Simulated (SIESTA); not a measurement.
# CaF2 (Fluorite) in SIESTA: convergence with EnergyShift

CaF2 (Fluorite):

```xyz
3
Lattice="0.0000 2.7310 2.7310 2.7310 0.0000 2.7310 2.7310 2.7310 0.0000" Properties=species:S:1:pos:R:3 pbc="T T T"
Ca   -0.0491    0.0212    0.0300
F     4.1303    4.0994    4.0892
F     1.3152    1.3500    1.3442
```

The cell isn't the ideal one: atoms moved at random, drawn with an rms of 0.05 Å.

```yaml
Program: SIESTA 5.4.2
Task: single point
Functional: PBE
Potentials_or_basis: PseudoDojo 0.4 standard (PBE files)
Basis: DZP (energy shift 0.05 Ry; two zetas on semicore shells; d shell added on Ca)
Grid_cutoff: 800 Ry
Energy_shift: 0.05 Ry
k_mesh: 6 × 6 × 6
Occupations: fermi-dirac, width 0.05 eV
Spin: no spin polarisation
```

These are the settings of the first run; the series varies EnergyShift, with any setting tied to it.

Hardware: 1 thread of Intel(R) Xeon(R) 6975P-C (Granite Rapids), with other jobs on the host.

```
EnergyShift  energy less the tightest run, at zero smearing (meV/atom)  pressure (GPa)  largest force (eV/Å)  gap on the mesh (eV)  SCF cycles  CPU time (s)  peak memory (GiB)
       0.05                                                    2304.61          -20.95                 0.406                 7.031           9            14               0.23
       0.03                                                    1187.41          -10.71                 0.386                 7.163           9            15               0.24
       0.02                                                     694.92           -5.46                 0.414                 7.241           9            18               0.25
       0.01                                                     277.98           -0.36                 0.441                 7.302           9            22               0.27
      0.005                                                     109.01            2.02                 0.436                 7.306          10            35               0.29
      0.003                                                      50.72            2.71                 0.434                 7.290           9            32               0.31
      0.002                                                      23.64            3.10                 0.435                 7.276          11            36               0.31
      0.001                                                       0.00            3.29                 0.435                 7.260           9            35               0.31
```

Against the tightest run, the largest force stays within 0.005 eV/Å from 0.005 on. Not settled before the last step: the energy (to 1 meV/atom), the pressure (to 0.1 GPa), the gap on the mesh (to 0.01 eV). The tightest run that finished is the yardstick and may itself not be fully converged.

Caveat, for the tightest run too: the basis of atomic orbitals isn't converged, which shifts pressures, moduli and gaps.
